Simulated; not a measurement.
Li interstitial in C

Computed with DFT PBE+D3(BJ), scalar-relativistic, plane waves, PAW. (420 eV cutoff, 5×5×5 k-mesh, Gaussian smearing of 0.10 eV, no spin polarisation)

Host crystal, relaxed:

```
C
1.0
     2.46474    0.00000    0.00000
    -1.23237    2.13453    0.00000
     0.00000    0.00000    3.56743
C
2
Direct
  0.33333 0.66667 0.00000
  0.66667 0.33333 0.00000
```

Supercell of 18 atoms, rows in host cell vectors: 1 -1 1; 1 2 1; -2 -1 1. Atoms relax at the host's cell, keeping the symmetry that the supercell leaves at the site. The cell is small, so energies carry finite-size errors of tenths of an eV. The host is a metal. Atoms are taken from and returned to the elements' standard states.

Defect: Li interstitial set at (0.000, 0.000, 0.500) of the host cell. Before relaxation its nearest neighbours are 12 C at 2.28 Å.

```tsv
charge	E_f at the valence band top (eV)	moment (μB)	largest move (Å)	atoms near the site
0	0.00	0.00	0.03	6 C at 2.30 Å, 6 C at 2.31 Å
```

Cost: 2 runs of about 0.81 core-minutes in all, on Arm Neoverse V2 (shared hosts).